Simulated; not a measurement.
Write a Python script for the Python package of the program (0.2.0) that makes a check of forces and pressure against finite differences of SnSe (distorted cell). Use (first run): PBEsol, PAW, cutoff 540 eV, 4×4×4 k-points, fixed occupations, D3BJ dispersion.

```xyz
2
Lattice="-0.0910 3.0367 2.9924 2.9934 0.0083 2.8931 2.9794 2.9234 0.0223" Properties=species:S:1:pos:R:3 pbc="T T T"
Sn    2.8885    5.9368    3.0045
Se    2.9055    2.9237    2.9547
```

Script `run_fdcheck.py`:
```python
"""Do the forces of SnSe match the slope of the free energy, atoms off their sites."""

import dft as az
import numpy as np

VECTORS = np.array([
    [-0.091, 3.03668, 2.99244],
    [2.99341, 0.00834, 2.8931],
    [2.97944, 2.92338, 0.0223],
])
SITES = [
    ("Sn", (0.99453, 0.00213, 0.99771)),
    ("Se", (0.496, 0.50452, 0.48345)),
]


def make_crystal(cell):
    crystal = az.Crystal(lattice=az.Lattice.of(cell))
    for symbol, position in SITES:
        crystal = crystal.atom(symbol, position)
    return crystal

def solve(crystal):
    return (
        crystal.calculation()
        .mixing("msr1", beta=0.7)
        .occupations("fixed")
        .functional("pbesol", dispersion="D3(BJ)")
        .basis(540, xc_grid=2)
        .kpoints(4, 4, 4)
        .scf(tolerance=1e-09)
        .forces()  # minus the gradient of the free energy
        .stress()  # GPa
        .run(threads=1)
    ).report


centre = solve(make_crystal(VECTORS))
start = make_crystal(VECTORS)
# move one atom both ways along a Cartesian axis
print(f"force on atom 1 along x: analytic {centre['forces_ev_ang'][1][0]:.4f} eV/A")
for h in (0.004, 0.016):
    shift = np.eye(3)[0] * h @ np.linalg.inv(VECTORS)
    plus, minus = (solve(start.move(1, to=np.array(SITES[1][1]) + sign * shift))["lagrangian_ev"] for sign in (1, -1))
    print(f"  step {h} A: numerical {-(plus - minus) / (2 * h):.4f} eV/A")
# P = -dF/dV; the difference feels the change of the plane-wave count with the cell
volume = abs(np.linalg.det(VECTORS))
larger, smaller = (solve(make_crystal(VECTORS * (1 + sign * 0.005) ** (1 / 3)))["lagrangian_ev"] for sign in (1, -1))
numerical = -(larger - smaller) / (0.01 * volume) * 160.21766
print(f"pressure: analytic {np.trace(centre['stress_gpa']) / 3:.3f}, numerical {numerical:.3f} GPa")
```

```console
$ python run_fdcheck.py
DeckWarning: output.stress: scf.convergence.dr2_threshold = 1e-9 eV is looser than the 2e-10 eV advised for a printed stress (1e-10 eV for each atom of the cell: 2). What an SCF threshold leaves in a stress goes as its square root, and in the free energy as the threshold itself, and one threshold admits the most on a [...]
force on atom 1 along x: analytic -0.0103 eV/A
  step 0.004 A: numerical -0.0103 eV/A
  step 0.016 A: numerical -0.0102 eV/A
pressure: analytic -3.771, numerical -3.770 GPa
```
(Warnings from the package without file and line, shortened.)

The settings weren't tested for convergence. The k-point mesh is coarse, and energy and stress weren't tested for convergence. Pressure is positive in compression. The cell is a database structure, distorted on purpose. The central difference errs as the square of the step, so the shorter step is the fairer test; what remains comes from the finite grid and the SCF threshold. Run time: 40 s on 1 thread of Arm Neoverse V1, on a shared host, peak memory 0.45 GiB.
